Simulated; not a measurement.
**Two inputs for BaReH₉**

Cell: a computed structure from the Materials Project (it need not be an observed phase), taken as it stands.

Space group P3 (No. 143); a = 7.1699, c = 7.4832 Å, γ = 120.00°.

```
site  Wyckoff  site symmetry       x       y       z
 Ba1       1a            3..  0.0000  0.0000  0.5074
 Ba2       1c            3..  0.6667  0.3333  0.1794
 Ba3       1b            3..  0.3333  0.6667  0.8075
 Re4       1a            3..  0.0000  0.0000  0.0162
 Re5       1c            3..  0.6667  0.3333  0.6877
 Re6       1b            3..  0.3333  0.6667  0.2931
  H7       3d              1  0.7700  0.7634  0.0117
 H10       3d              1  0.9750  0.8197  0.1797
 H13       3d              1  0.0244  0.8418  0.8553
 H16       3d              1  0.4171  0.1153  0.6892
 H19       3d              1  0.5758  0.6845  0.2918
 H22       3d              1  0.6345  0.1492  0.8487
 H25       3d              1  0.3645  0.5157  0.1306
 H28       3d              1  0.6527  0.1564  0.5275
 H31       3d              1  0.3326  0.4938  0.4527
```

One atom of each set is listed.

Reference run. All values are calculated (DFT, PBE, plane waves and PAW, scalar-relativistic, 420 eV cutoff, Γ-centred 5×5×4 k-points, Fermi–Dirac smearing 0.02 eV), not measured.

(1) The input is changed as follows: `scf.algorithm`: not typed → density_mixing. What happens to V_zz (10²¹ V/m²) and η?

## Answers

(1) 

```tsv
site	V_zz reference	η reference	V_zz changed	η changed
Ba1	-16.65	0.00	-16.65	0.00
Ba2	-11.34	0.00	-11.34	0.00
Ba3	-13.56	0.00	-13.56	0.00
Re4	1.98	0.00	1.98	0.00
Re5	-3.71	0.00	-3.71	0.00
Re6	0.24	0.00	0.24	0.00
H7	1.31	0.02	1.31	0.02
H10	1.13	0.15	1.13	0.15
H16	1.29	0.05	1.29	0.05
H19	1.30	0.03	1.30	0.03
H28	1.13	0.09	1.13	0.09
H31	1.13	0.09	1.13	0.09
```

All printed values agree. The table leaves out 3 of the 15 sites, with |V_zz| up to 1.15; their tensors move by 0.01 at most along any direction. Mixing, solver and start steer the path to self-consistency, not the state that is reached here. SCF iterations: 7 and 7.

On the reference run: Spin–orbit coupling is left out, which by the program's warning shifts gradients at and beside heavy atoms such as Re by some per cent, and by up to a factor of two.

Timing: of two timed runs behind this (inputs of 33 atoms), the shorter took 92 s of wall time and the longer 1.7 min, on one thread of Arm Neoverse V1. Launch command: `dft run input.yaml --threads 1 --pin off --max-ram 2560MiB --backend cpu --events-out ev --progress --plain --runs-dir out`. The hosts were shared, so the times are rough. The program was a development build.
